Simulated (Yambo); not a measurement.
# LiBr (Fm-3m) in Yambo: convergence with bands in self energy

Aim: find how far bands in self energy must go before the results for LiBr settle, at PBEsol. This setting moves, with any that are tied to it; all else stays.

All numbers are computed with Yambo 5.3.0; they aren't measurements. Logs are shortened: lines on timing, memory, paths and dates and some standing lists are left out, and cuts for length are marked.

**1. The crystal as given**

It takes space group Fm-3m (No. 225, cubic). Conventional cell: a = 5.501 Å, b = 5.501 Å, c = 5.501 Å, α = 90.00°, β = 90.00°, γ = 90.00°. Br (site symmetry m-3m) is surrounded by 6 Li at 2.75 Å. Li (site symmetry m-3m) has 6 Br at 2.75 Å as nearest neighbours.

**2. With bands in self energy 25**

g0w03.in

```
gw0
dyson
el_el_corr
rim_cut
HF_and_locXC
ppa
em1d
RandQpts= 1000000
RandGvec= 50 RL
EXXRLvcs= 74 Ry
VXCRLvcs= 74 Ry
Chimod= "HARTREE"
% BndsRnXp
 1 | 155 |
%
NGsBlkXp= 5 Ry
% LongDrXp
 1 | 1 | 1 |
%
PPAPntXp= 27.21138 eV
% GbndRnge
 1 | 25 |
%
GTermKind= "none"
DysSolver= "n"
ExtendOut
% QPkrange
 1 | 1 | 5 | 6 |
%
```

scf.in

```
&CONTROL
  calculation = 'scf'
  prefix = 'pwscf'
  outdir = './tmp'
  pseudo_dir = './pseudo'
/
&SYSTEM
  ibrav = 0
  nat = 2
  ntyp = 2
  ecutwfc = 74
  nbnd = 10
  occupations = 'smearing'
  smearing = 'fd'
  degauss = 0.00367493
  force_symmorphic = .true.
/
&ELECTRONS
  conv_thr = 4d-10
  electron_maxstep = 120
  mixing_beta = 0.5
/
ATOMIC_SPECIES
Br    79.9040 Br.upf
Li     6.9400 Li.upf
CELL_PARAMETERS angstrom
   0.0000000000    2.7506500000    2.7506500000
   2.7506500000    0.0000000000    2.7506500000
   2.7506500000    2.7506500000    0.0000000000
ATOMIC_POSITIONS crystal
Br     0.5000000000    0.5000000000    0.5000000000
Li     0.0000000000    0.0000000000    0.0000000000
K_POINTS automatic
8 8 8 0 0 0
```

nscf.in

```
&CONTROL
  calculation = 'nscf'
  prefix = 'pwscf'
  outdir = './tmp'
  pseudo_dir = './pseudo'
/
&SYSTEM
  ibrav = 0
  nat = 2
  ntyp = 2
  ecutwfc = 74
  nbnd = 155
  occupations = 'fixed'
  force_symmorphic = .true.
/
&ELECTRONS
  conv_thr = 1d-08
  diago_full_acc = .true.
  diago_thr_init = 1d-06
/
ATOMIC_SPECIES
Br    79.9040 Br.upf
Li     6.9400 Li.upf
CELL_PARAMETERS angstrom
   0.0000000000    2.7506500000    2.7506500000
   2.7506500000    0.0000000000    2.7506500000
   2.7506500000    2.7506500000    0.0000000000
ATOMIC_POSITIONS crystal
Br     0.5000000000    0.5000000000    0.5000000000
Li     0.0000000000    0.0000000000    0.0000000000
K_POINTS automatic
6 6 6 0 0 0
```

Potentials or basis: PseudoDojo 0.4.1 SR PBEsol standard.

On the command line:

```sh
$ OMP_NUM_THREADS=1 pw.x -in scf.in > scf.out
$ OMP_NUM_THREADS=1 pw.x -in nscf.in > nscf.out
$ cd tmp/pwscf.save; p2y; mv SAVE ../..; cd ../..
$ OMP_NUM_THREADS=1 yambo
$ mkdir -p g0w03; ln -s $PWD/g0w00/ndb.pp* g0w03/
$ mkdir -p g0w03; ln -s $PWD/g0w00/ndb.RIM g0w03/
$ OMP_NUM_THREADS=1 yambo -F g0w03.in -J g0w03 -C g0w03_out
```

Yambo's report:

```text
[... sections 02.01 to 02.04 as in the set-up run ...]

[... 5 lines left out ...]
  [X] Bosonic    Temperature                        :  0.000000  0.000000 [eV K]
  [X] Finite Temperature mode                       : no
  [X] El. density                                   :  0.24025E+24 [cm-3]
  [X] Fermi Level                                   :  1.933004 [eV]

  [X] === Gaps and Widths ===
  [X] Conduction Band Min                           :  4.765059 [eV]
  [X] Valence Band Max                              :  0.000000 [eV]
  [X] Filled Bands                                  :   5
  [X] Empty Bands                                   :    6  155
  [X] Direct Gap                                    :  4.765059 [eV]
  [X] Direct Gap localized at k                     :  1
  [X] Indirect Gap                                  :  4.765059 [eV]
  [X] Indirect Gap between kpts                     :  1  1
  [X] Last valence band width                       :  1.155362 [eV]
  [X] 1st conduction band width                     :  2.791191 [eV]

 [03] Transferred momenta grid and indexing
 ==========================================

 IBZ Q-points                                      :  16
 BZ  Q-points                                      :  216

 K/Q-points units:
 rlu = crystal or reduced units; cc = cartesian coordinates; iku = interal k-units

 Q [ 1]         [rlu]:  0.000000  0.000000  0.000000
 Q [ 2]         [rlu]: -0.25020E-16 -0.25020E-16  0.16667
 Q [ 3]         [rlu]: -0.50040E-16 -0.50040E-16  0.33333
 Q [ 4]         [rlu]:  0.19549E-16  0.19549E-16 -0.50000
 Q [ 5]         [rlu]:  0.86054E-18  0.16667      0.16667
 Q [ 6]         [rlu]: -0.20583E-17  0.16667      0.33333
 Q [ 7]         [rlu]: -0.31872E-16  0.16667      0.50000
 Q [ 8]         [rlu]:  0.65472E-16  0.16667     -0.33333
 Q [ 9]         [rlu]: -0.54711E-17  0.16667     -0.16667
 Q [10]         [rlu]:  0.17211E-17  0.33333      0.33333
 Q [11]         [rlu]:  0.25697E-16  0.33333      0.50000
 Q [12]         [rlu]: -0.10942E-16  0.33333     -0.33333
 Q [13]         [rlu]: -0.25816E-17 -0.50000     -0.50000
 Q [14]         [rlu]:  0.166667  0.333333  0.500000
 Q [15]         [rlu]:  0.166667  0.333333 -0.333333
 Q [16]         [rlu]:  0.166667 -0.500000 -0.333333

 [04] Coloumb potential Random Integration (RIM)
 ===============================================

 Summary of Coulomb integrals for non-metallic bands |Q|[au] RIM/Bare

 Q [1] 0.100000E-4 0.995998 * Q [2] 0.174472 1.065507
 Q [5] 0.201463 1.063898 * Q [9] 0.284911 1.026090
 Q [6] 0.334088 1.019547 * Q [3] 0.348943 1.017217
 Q [10] 0.402925 1.013693 * Q [8] 0.439078 1.010871
 Q [14] 0.450484 1.010607 * Q [7] 0.493481 1.008936
 Q [11] 0.523415 1.008094 * Q [4] 0.523415 1.007696
 Q [12] 0.569822 1.006605 * Q [15] 0.595934 1.006042
 Q [13] 0.604388 1.006111 * Q [16] 0.637081 1.005483

 [05] Dipoles
 ============

  [05.01] Setup: observables and procedures
  =========================================

  [WF-Oscillators/G space/Transverse up loader] Normalization (few states)  min/max  :  0.39252E-16   1.0000

  [WR./g0w03//ndb.dipoles]--------------------------------------------------------
   Brillouin Zone Q/K grids (IBZ/BZ)                :   16  216   16  216
[... 45 lines left out ...]

 [xc] E_xc :  -4.249695 [Ha]
      E_xc :  -8.499389 [Ry]

  Local XC kind (lXC) : Perdew, Burke & Ernzerhof SOL(X)+Perdew, Burke & Ernzerhof SOL(C)
  Non-Local XC kind (nlXC) : Hartree-Fock

  Corrections @ K [1] :  [eV]
 <5|nlXC|5> = -16.69203 -0.10105E-16 <5|lXC|5> = -13.05723  0.47204E-16
 <6|nlXC|6> = -4.455912  0.27353E-17 <6|lXC|6> = -8.552073  0.82896E-20

 [08] Dyson equation: Newton solver
 ==================================

  [08.01] G0W0 (W PPA)
  ====================

  [  GW  ] Bands range     :   1  25
  [GW/PPA] G damping       :  0.100000 [eV]

  QP @ state[ 1 ] K range:  1  1
  QP @ state[ 1 ] b range:   5   6

   Current Q-pt index             :  1
   :: PP condition fails/total    :  0.308639
   :: Time ordering fails/rest    :  0.494351
   :: Mean rel dev of PP cond     :  0.308667
   Current Q-pt index             :  2
   :: PP condition fails/total    :  0.284497
   :: Time ordering fails/rest    :  0.497850
   :: Mean rel dev of PP cond     :  0.284486
   Current Q-pt index             :  3
   :: PP condition fails/total    :  0.276450
   :: Time ordering fails/rest    :  0.504743
   :: Mean rel dev of PP cond     :  0.276427
   Current Q-pt index             :   4
[... 37 lines left out ...]
   :: Time ordering fails/rest    :  0.499502
   :: Mean rel dev of PP cond     :  0.286370
   Current Q-pt index             :  14
   :: PP condition fails/total    :  0.273136
   :: Time ordering fails/rest    :  0.500163
   :: Mean rel dev of PP cond     :  0.273138
   Current Q-pt index             :  15
   :: PP condition fails/total    :  0.262722
   :: Time ordering fails/rest    :  0.505618
   :: Mean rel dev of PP cond     :  0.262717
   Current Q-pt index             :  16
   :: PP condition fails/total    :  0.257988
   :: Time ordering fails/rest    :  0.490590
   :: Mean rel dev of PP cond     :  0.257995

  [08.02] QP properties and I/O
  =============================

  Legend (energies in eV)
  - B  : Band       - Eo  : bare energy
  - E  : QP energy  - Z   : Renormalization factor
  - So : Sc(Eo)     - S   : Sc(E)
  - dSp: Sc derivative precision

  - lXC: Local XC (Perdew, Burke & Ernzerhof SOL(X)+Perdew, Burke & Ernzerhof SOL(C))
  -nlXC: non-Local XC (Hartree-Fock)

  QP [eV] @ K [1] (iku):  0.000000  0.000000  0.000000
   B=5 Eo=  0.00 E= -1.03 E-Eo= -1.03 Re(Z)=0.82 Im(Z)=-0.129669E-2 nlXC= -16.6920 lXC= -13.0572 So=  2.37988
   B=6 Eo=  4.77 E=  5.67 E-Eo=  0.91 Re(Z)=0.85 Im(Z)=-0.111089E-2 nlXC= -4.45591 lXC= -8.55207 So= -3.02543

  [WR./g0w03//ndb.QP]-------------------------------------------------------------
   Lattice constants                                :  5.197975  5.197975  5.197975
   Coulomb cutoff potential                         : none
   Electronic Temperature                           :  0.000000 [K]
   Bosonic    Temperature                           :  0.000000 [K]
   Green`s function   energies                      : Perdew, Burke & Ernzerhof SOL(X)+Perdew, Burke & Ernzerhof SOL(C)
   wavefunctions                                    : Perdew, Burke & Ernzerhof SOL(X)+Perdew, Burke & Ernzerhof SOL(C)
   PPA    diel. fun.  energies                      : Perdew, Burke & Ernzerhof SOL(X)+Perdew, Burke & Ernzerhof SOL(C)
   wavefunctions                                    : Perdew, Burke & Ernzerhof SOL(X)+Perdew, Burke & Ernzerhof SOL(C)
   QP tot states                                    :  2
   GW solver                                        : Newton
   GW approximation                                 : PPA
   PPA imaginary Energy                             :  27.21138 ev
   RIM G`s                                          :   51
   RIM random pts                                   :  1000000
   dS/dw steps                                      :  2
   dS/dw step                                       :  0.100000 ev
   X G`s                                            :   65 used
   X G`s                                            :   65 disk
   X bands                                          :    1  155
   X poles                                          :  100.0000 o/o
   X e/h E range                                    : -1.000000 -1.000000 ev
   X Hxc Kernel                                     : HARTREE
   X BZ energy Double Grid                          : no
   X Optical Averaged directions                    : none
   Sc/G bands                                       :   1  25
   Sc/G damping                                     :  0.100000 ev
   Sc bands terminator                              : no
   Sx RL components                                 :  3071

   QP @ state[ 1 ] K range                          :  1  1
   QP @ state[ 1 ] b range                          :   5   6
   GF energies kind                                 : Perdew, Burke & Ernzerhof SOL(X)+Perdew, Burke & Ernzerhof SOL(C)
   GF WF`s kind                                     : Perdew, Burke & Ernzerhof SOL(X)+Perdew, Burke & Ernzerhof SOL(C)
   Xs energies kind                                 : Perdew, Burke & Ernzerhof SOL(X)+Perdew, Burke & Ernzerhof SOL(C)
   Xs WF`s kind                                     : Perdew, Burke & Ernzerhof SOL(X)+Perdew, Burke & Ernzerhof SOL(C)
```

o-g0w03.qp:

```text
# GW solver                                       : Newton
# GW approximation                                : PPA
# PPA imaginary Energy                            :   27.2113800    [ev]
[... 28 lines left out ...]
#
        1                   5                 0.000000          -1.028417          -1.028417          -13.05723          -16.69203           2.379882           2.606384          -5.992464           0.819523          -0.001297           13.05071           50.43495
        1                   6                 4.765059           5.674397           0.909338          -8.552073          -4.455912          -3.025431          -3.186823          -4.828959           0.849284          -0.001111          -12.65411           52.01568
#
```

Results:

```yaml
Band_gap_on_the_k_mesh_mean-field_level: 4.77 eV, direct
Quasiparticle_gap: 6.70 eV
Least_direct_quasiparticle_gap: 6.70 eV
Quasiparticle_gap_at_Γ: 6.70 eV
Band_gap_of_the_same_states_before_the_correction: 4.77 eV
```

**3. With bands in self energy 45**

g0w04.in

```
gw0
dyson
el_el_corr
rim_cut
HF_and_locXC
ppa
em1d
RandQpts= 1000000
RandGvec= 50 RL
EXXRLvcs= 74 Ry
VXCRLvcs= 74 Ry
Chimod= "HARTREE"
% BndsRnXp
 1 | 155 |
%
NGsBlkXp= 5 Ry
% LongDrXp
 1 | 1 | 1 |
%
PPAPntXp= 27.21138 eV
% GbndRnge
 1 | 45 |
%
GTermKind= "none"
DysSolver= "n"
ExtendOut
% QPkrange
 1 | 1 | 5 | 6 |
%
```

scf.in is that of step 2.

nscf.in is that of step 2.

Potentials or basis: PseudoDojo 0.4.1 SR PBEsol standard.

On the command line:

```sh
$ OMP_NUM_THREADS=1 pw.x -in scf.in > scf.out
$ OMP_NUM_THREADS=1 pw.x -in nscf.in > nscf.out
$ cd tmp/pwscf.save; p2y; mv SAVE ../..; cd ../..
$ OMP_NUM_THREADS=1 yambo
$ mkdir -p g0w04; ln -s $PWD/g0w00/ndb.pp* g0w04/
$ mkdir -p g0w04; ln -s $PWD/g0w00/ndb.RIM g0w04/
$ OMP_NUM_THREADS=1 yambo -F g0w04.in -J g0w04 -C g0w04_out
```

Results (log left out):

| Item | Value |
| --- | --- |
| Band gap on the k mesh, mean-field level | 4.77 eV, direct |
| Quasiparticle gap | 6.79 eV |
| Least direct quasiparticle gap | 6.79 eV |
| Quasiparticle gap at Γ | 6.79 eV |
| Band gap of the same states before the correction | 4.77 eV |

**4. With bands in self energy 85**

g0w05.in

```
gw0
dyson
el_el_corr
rim_cut
HF_and_locXC
ppa
em1d
RandQpts= 1000000
RandGvec= 50 RL
EXXRLvcs= 74 Ry
VXCRLvcs= 74 Ry
Chimod= "HARTREE"
% BndsRnXp
 1 | 155 |
%
NGsBlkXp= 5 Ry
% LongDrXp
 1 | 1 | 1 |
%
PPAPntXp= 27.21138 eV
% GbndRnge
 1 | 85 |
%
GTermKind= "none"
DysSolver= "n"
ExtendOut
% QPkrange
 1 | 1 | 5 | 6 |
%
```

scf.in is that of step 3.

nscf.in is that of step 3.

On the command line:

```sh
$ OMP_NUM_THREADS=1 pw.x -in scf.in > scf.out
$ OMP_NUM_THREADS=1 pw.x -in nscf.in > nscf.out
$ cd tmp/pwscf.save; p2y; mv SAVE ../..; cd ../..
$ OMP_NUM_THREADS=1 yambo
$ mkdir -p g0w05; ln -s $PWD/g0w00/ndb.pp* g0w05/
$ mkdir -p g0w05; ln -s $PWD/g0w00/ndb.RIM g0w05/
$ OMP_NUM_THREADS=1 yambo -F g0w05.in -J g0w05 -C g0w05_out
```

Results (log left out):

- Band gap on the k mesh, mean-field level: 4.77 eV, direct
- Quasiparticle gap: 6.82 eV
- Least direct quasiparticle gap: 6.82 eV
- Quasiparticle gap at Γ: 6.82 eV
- Band gap of the same states before the correction: 4.77 eV

**5. With bands in self energy 155**

g0w01.in

```
gw0
dyson
el_el_corr
rim_cut
HF_and_locXC
ppa
em1d
RandQpts= 1000000
RandGvec= 50 RL
EXXRLvcs= 74 Ry
VXCRLvcs= 74 Ry
Chimod= "HARTREE"
% BndsRnXp
 1 | 155 |
%
NGsBlkXp= 5 Ry
% LongDrXp
 1 | 1 | 1 |
%
PPAPntXp= 27.21138 eV
% GbndRnge
 1 | 155 |
%
GTermKind= "none"
DysSolver= "n"
ExtendOut
% QPkrange
 1 | 1 | 5 | 6 |
%
```

scf.in is that of step 4.

nscf.in is that of step 4.

On the command line:

```sh
$ OMP_NUM_THREADS=1 pw.x -in scf.in > scf.out
$ OMP_NUM_THREADS=1 pw.x -in nscf.in > nscf.out
$ cd tmp/pwscf.save; p2y; mv SAVE ../..; cd ../..
$ OMP_NUM_THREADS=1 yambo
$ mkdir -p g0w01; ln -s $PWD/g0w00/ndb.pp* g0w01/
$ mkdir -p g0w01; ln -s $PWD/g0w00/ndb.RIM g0w01/
$ OMP_NUM_THREADS=1 yambo -F g0w01.in -J g0w01 -C g0w01_out
```

Results (log left out):

```
Band gap on the k mesh, mean-field level          : 4.77 eV, direct
Quasiparticle gap                                 : 6.82 eV
Least direct quasiparticle gap                    : 6.82 eV
Quasiparticle gap at Γ                            : 6.82 eV
Band gap of the same states before the correction : 4.77 eV
```

**6. The series at a glance**

| bands in self energy | quasiparticle gap at the points computed (eV) |
| --- | --- |
| 25 | 6.703 |
| 45 | 6.786 |
| 85 | 6.816 |
| 155 | 6.822 |

Against the tightest run, the quasiparticle gap at the points computed stays within 0.05 eV from 45 on. The tightest run that finished is the yardstick and may itself not be fully converged.

Caveats: this version prints the column dSc/dw multiplied by 27.2.

Timing: 4 timed runs behind this (inputs of 2 atoms) took 7.7 to 26 s of wall time each, on one thread of Arm Neoverse V1. The hosts were shared with other jobs. The ground-state runs before Yambo's aren't counted.
